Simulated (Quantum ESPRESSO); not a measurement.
AlPt3:

```xyz
4
Lattice="3.8899 0.0000 0.0000 0.0000 3.8899 0.0000 0.0000 0.0000 3.8899" Properties=species:S:1:pos:R:3 pbc="T T T"
Pt    1.9450    0.0000    1.9450
Pt    1.9450    1.9450    0.0000
Pt    0.0000    1.9450    1.9450
Al    0.0000    0.0000    0.0000
```

The cell comes from a database or a generator and needn't be the stable form of this composition.

Base run:

| Property | Result |
| --- | --- |
| Program | Quantum ESPRESSO 7.5 |
| Functional | LDA |
| Potentials or basis | JTH 2.0 LDA |
| Cutoff | 490 eV |
| Density cutoff | 2939 eV |
| k mesh | 7 × 7 × 7 |
| Occupations | fermi-dirac, width 0.05 eV |
| Spin | no spin polarisation |

Its results: band gap on the k mesh none (metal or under the smearing width); pressure -7.8 GPa.

The run is repeated on the same cell with these changes: potentials or basis from JTH 2.0 LDA to PseudoDojo 0.4.1 SR LDA standard; cutoff from 490 eV to 1034 eV; density cutoff from 2939 eV to 4136 eV; valence electrons from 33 to 57. What comes out?

Band gap on the k mesh none (metal or under the smearing width); pressure -8.8 GPa.

Caveats: spin-orbit coupling is left out, which moves the levels of the heavy elements; the cutoff is low for these files, which shifts pressure and relaxed volume (some runs); some levels on the path didn't converge (some runs).

Of two timed runs behind this (LDA band structure; inputs of 4 atoms), the shorter needed 96 s of wall time and the longer 3.6 min, on one thread of Arm Neoverse V2. The hosts were shared with other jobs.
